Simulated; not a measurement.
Input of a run:

File input:

```
crystal:
  lattice:
    - [3.5098476785, 0.0, 0.0]
    - [-1.7549238393, 3.039617253, 0.0]
    - [0.0, 0.0, 6.59959885]
  atoms:
    - { symbol: Ta, position: [0.0, 0.0, 0.0] }
    - { symbol: Se, position: [0.3333333333, 0.6666666667, 0.24660727] }
    - { symbol: Se, position: [0.6666666667, 0.3333333333, 0.75339273] }
hamiltonian:
  xc: hse06
  pseudopotentials: { kind: paw }
kpoints:
  mp_grid: { grid: [6, 6, 4] }
  band_path:
    path:
      - [[0.0, 0.0, 0.0], [0.5, 0.0, 0.0], [0.3333333333, 0.3333333333, 0.0], [0.0, 0.0, 0.0], [0.0, 0.0, 0.5], [0.5, 0.0, 0.5], [0.3333333333, 0.3333333333, 0.5], [0.0, 0.0, 0.5]]
      - [[0.5, 0.0, 0.5], [0.5, 0.0, 0.0]]
      - [[0.3333333333, 0.3333333333, 0.0], [0.3333333333, 0.3333333333, 0.5]]
    npoints: 4
scf:
  occupations: { method: fermi_dirac, width: 0.05 }
  n_extra_bands: 7
output:
  forces: true
  stress: true
  eigenvalues: true
  fatbands: false
  write_density: true
  write_potential: true
  elf: true
  volumetric_format: npy
```

Problem. Estimate the largest force.

Solution. 0.105 eV/Å.

Problem. Estimate the pressure.

Solution. -0.9 GPa.

Problem. Estimate the band gap on the k mesh.

Solution. None (metal or under the smearing width).

Levels at the corners of the path, in eV from the Fermi level:
| point | band 18 | band 19 | band 20 | band 21 | band 22 | band 23 | band 24 | band 25 | band 26 | band 27 |
| --- | --- | --- | --- | --- | --- | --- | --- | --- | --- | --- |
| Γ | -4.05 | -4.05 | -1.95 | -0.59 | -0.59 | -0.10 | 0.08 | 0.08 | 4.22 | 4.22 |
| M | -5.47 | -4.85 | -4.17 | -3.88 | -2.32 | -1.14 | 2.45 | 3.02 | 4.02 | 4.96 |
| K | -5.86 | -5.86 | -4.27 | -4.27 | -3.97 | 1.46 | 1.99 | 1.99 | 3.91 | 3.91 |
| Γ | -4.05 | -4.05 | -1.95 | -0.59 | -0.59 | -0.10 | 0.08 | 0.08 | 4.22 | 4.22 |
| A | -4.02 | -4.02 | -3.96 | -0.69 | -0.69 | 0.07 | 0.07 | 0.74 | 4.47 | 4.47 |
| L | -5.89 | -4.86 | -4.26 | -2.95 | -2.13 | -1.45 | 2.44 | 3.02 | 4.37 | 4.47 |
| H | -5.93 | -5.93 | -4.36 | -4.08 | -4.08 | 1.42 | 1.42 | 1.49 | 4.83 | 4.83 |
| A | -4.02 | -4.02 | -3.96 | -0.69 | -0.69 | 0.07 | 0.07 | 0.74 | 4.47 | 4.47 |
| L | -5.89 | -4.86 | -4.26 | -2.95 | -2.13 | -1.45 | 2.44 | 3.02 | 4.37 | 4.47 |
| M | -5.47 | -4.85 | -4.17 | -3.88 | -2.32 | -1.14 | 2.45 | 3.02 | 4.02 | 4.96 |
| K | -5.86 | -5.86 | -4.27 | -4.27 | -3.97 | 1.46 | 1.99 | 1.99 | 3.91 | 3.91 |
| H | -5.93 | -5.93 | -4.36 | -4.08 | -4.08 | 1.42 | 1.42 | 1.49 | 4.83 | 4.83 |

Caveat: spin-orbit coupling is left out, which moves the levels of the heavy elements; this functional lacks dispersion, which binds the layers, so the pressure and a relaxed spacing across them are unreliable; the PAW data sets come from PBE, with cores solved anew for the run's functional, which leaves a small shift of forces and pressure; the thresholds are loose for stress.

Timing: the HSE06 band structure behind this (3 atoms in its input) took 61 s (wall time) on one NVIDIA H100 GPU, with 2 threads of AMD EPYC 7R13 (Zen 3). The host was shared with other jobs. The program was a development build.
